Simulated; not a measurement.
Ca2MgN2: Coordination and N-14 quadrupole coupling

Cell: a computed structure from the Materials Project (it need not be an observed phase), taken as it stands.

Space group P2_1/c (No. 14); a = 6.3679, b = 8.2399, c = 6.2349 Å, β = 98.28°.

```csv
site,Wyckoff,site symmetry,x,y,z
Ca1,4e,1,0.0757,0.1340,0.6907
Ca5,4e,1,0.6652,0.3656,0.5541
Mg,4e,1,0.3746,0.3889,0.8815
N13,4e,1,0.2717,0.9072,0.5556
N17,4e,1,0.2838,0.3413,0.5446
```

One atom of each set is listed.

The numbers come from a DFT calculation (PBE, plane waves and PAW, scalar-relativistic, 420 eV cutoff, Γ-centred 5×4×5 k-points, Fermi–Dirac smearing 0.02 eV).

Q(N-14) = 20.44 mb.

Q: Order the N environments from the weakest to the strongest quadrupole coupling.
A. N13: 2 Mg at 2.15–2.24 Å, 4 Ca at 2.40–2.53 Å
B. N17: 2 Mg at 2.13–2.27 Å, 4 Ca at 2.41–2.52 Å

A: A (1.00 MHz, η = 0.78), B (1.15 MHz, η = 0.57).

Like point charges on the first shell alone (each adding as 1/d³) would give the same order.

The run behind this (20 atoms in its input) took 1.7 min of wall time on one thread of Arm Neoverse V2. Launch command: `dft run input.yaml --threads 1 --pin off --max-ram 2560MiB --backend cpu --events-out ev --progress --plain --runs-dir out`. The host was shared, and the program was a development build.
